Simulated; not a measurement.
## CsI: strain and displacement

```xyz
2
Lattice="4.6652 0.0000 0.0000 0.0000 4.6652 0.0000 0.0000 0.0000 4.6652" Properties=species:S:1:pos:R:3 pbc="T T T"
Cs    0.0000    0.0000    0.0000
I     2.3326    2.3326    2.3326
```

Atoms are numbered in the order listed.

The cell is the one relaxed in the Materials Project (mp-1056920), not relaxed further here; entries there can be hypothetical.

No spin–orbit coupling, which matters for the heavy atoms here.

Theory: DFT, r2SCAN, all-electron LAPW, scalar-relativistic.

Sampling and basis: a Γ-centred 7×7×7 k mesh, Fermi–Dirac smearing of 0.02 eV, basis error target 1 meV/atom, no spin polarisation.

The unchanged cell is at -0.39 GPa, so energy changes include a term −P ΔV where the volume moves.

x, y and z are the Cartesian axes of the cell as listed; fractional coordinates follow a strain, and an engineering shear is twice the off-diagonal strain component.

Problem. With this change (equal xy, yz and zx engineering shear strains of -4 %), what becomes of the energy and stress and gap?

Solution. Energy change +5 meV/atom; stress change (xx, yy, zz, yz, xz, xy) 0.10, 0.10, 0.10, 0.28, 0.28, 0.28 GPa, compression positive; gap on the k mesh 4.41 → 4.40 eV.

Problem. With this change (equal xy, yz and zx engineering shear strains of +3 %), what becomes of the energy and stress and gap?

Solution. Energy change +2 meV/atom; stress change (xx, yy, zz, yz, xz, xy) 0.05, 0.05, 0.05, -0.12, -0.12, -0.12 GPa, compression positive; gap on the k mesh 4.41 → 4.41 eV.

Problem. With this change (atom 1 (Cs) moved by (0.0849, 0.0849, 0.0000) Å), what becomes of the energy and stress and forces and gap?

Solution. Energy change +2 meV/atom; stress change (xx, yy, zz, yz, xz, xy) 0.04, 0.04, 0.05, 0.00, 0.00, 0.04 GPa, compression positive; change of the force on Cs1 (-0.054, -0.054, 0.000) eV/Å; gap on the k mesh 4.41 → 4.41 eV.

Problem. What force constant does this one finite step give for Cs1 along its displacement (all its periodic images move with it)?

Solution. k = −ΔF·u/|u|² = 0.64 eV/Å², so the force pulls the atom back.

Time and hardware: 4 timed runs behind this (inputs of 2 atoms) took 5.8 to 13 s of wall time each, on one thread of Intel Xeon 6975P-C (Granite Rapids), where recorded. Some hosts were shared, so the times are rough. The program was a development build.
